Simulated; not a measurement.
# AgPd: strong compression

One table from this session's results is given with a row withheld; the runs are named, their logs left out.

Method: DFT, PBE, PAW with the program's default frozen-core files, scalar-relativistic.

1 further run of the same task is left out (it didn't finish).

### Starting point

Symmetry: R-3m, No. 166, trigonal system. The conventional cell has a = 2.824 Å, b = 2.824 Å, c = 13.903 Å, α = 90.00°, β = 90.00°, γ = 120.00°. Ag (site symmetry -3m) is surrounded by 6 Ag at 2.82 Å and 6 Pd at 2.83 Å. Around Pd (site symmetry -3m) lie 6 Pd at 2.82 Å and 6 Ag at 2.83 Å.

Coordinates:

```cif
data_structure
_symmetry_space_group_name_H-M 'R-3m:H'
_symmetry_Int_Tables_number 166
_cell_length_a 2.8239
_cell_length_b 2.8239
_cell_length_c 13.9031
_cell_angle_alpha 90.000
_cell_angle_beta 90.000
_cell_angle_gamma 120.000
_cell_volume 96.01
loop_
_atom_site_label
_atom_site_type_symbol
_atom_site_symmetry_multiplicity
_atom_site_Wyckoff_symbol
_atom_site_fract_x
_atom_site_fract_y
_atom_site_fract_z
_atom_site_occupancy
Ag1 Ag 3 a 0.00000 0.00000 0.00000 1
Pd1 Pd 3 b 0.66667 0.33333 0.83333 1
```

The file gives the conventional cell by its symmetry; the runs use the cell typed in the input.

Whether this phase is the stable one at these pressures isn't tested.

Atoms are numbered in the order of the input: Ag1, Pd2.

The first run:

input.yaml

```yaml
crystal:
  lattice:
    - [1.4119428162, 0.815185565, 4.6343553347]
    - [-1.4119428162, 0.815185565, 4.6343553347]
    - [0.0, -1.63037113, 4.6343553347]
  atoms:
    - { symbol: Ag, position: [0.0, 0.0, 0.0] }
    - { symbol: Pd, position: [0.5, 0.5, 0.5] }
kpoints:
  mp_grid: { grid: [15, 15, 15] }
  band_path:
    path:
      - [0.0, 0.0, 0.0]
      - [0.5, 0.5, 0.5]
      - [0.8127060021, 0.1872939979, 0.5]
      - [0.5, -0.1872939979, 0.1872939979]
      - [0.5, 0.0, 0.0]
      - [0.0, 0.0, 0.0]
      - [0.343646999, -0.343646999, 0.0]
      - [0.656353001, 0.0, 0.343646999]
      - [0.5, 0.0, 0.5]
    npoints: 6
scf:
  occupations: { method: fermi_dirac, width: 0.05 }
hamiltonian:
  xc: pbe
  pseudopotentials: { kind: paw }
output:
  forces: true
  stress: true
  eigenvalues: true
  efg: { contact_densities: true }
  populations: true
```

Started as:

```sh
$ dft run input.yaml --threads 1 --pin off --max-ram 2048MiB --backend cpu --events-out ev --progress --plain --runs-dir out
```

Steps of the session up to this table: Volume scaled by 1, PAW; Volume scaled by 0.75, PAW; Volume scaled by 0.55, PAW; Volume scaled by 0.5, PAW.

One table of the session follows, with a row left open; its other results are not shown here.

```
method  volume over the first  volume (Å³/atom)  pressure (GPa)
   PAW                      1            16.002            3.48
   PAW                   0.75            12.002           94.75
   PAW                   0.55                 ?               ?
   PAW                    0.5             8.001          626.48
```

Estimate the missing values for PAW, 0.55.

As computed: volume (Å³/atom): 8.801; pressure (GPa): 426.60. In the column «volume (Å³/atom)» it lies between PAW, 0.5 (8.001) and PAW, 0.75 (12.002).

Limits of these values: Warnings in the runs' records: gradients without spin orbit.

Run times: 4 timed runs behind this (inputs of 2 atoms) took 7.7 to 11 s of wall time each, on one thread of AMD EPYC 7R13 (Zen 3). The hosts were shared with other jobs. The program was a development build.
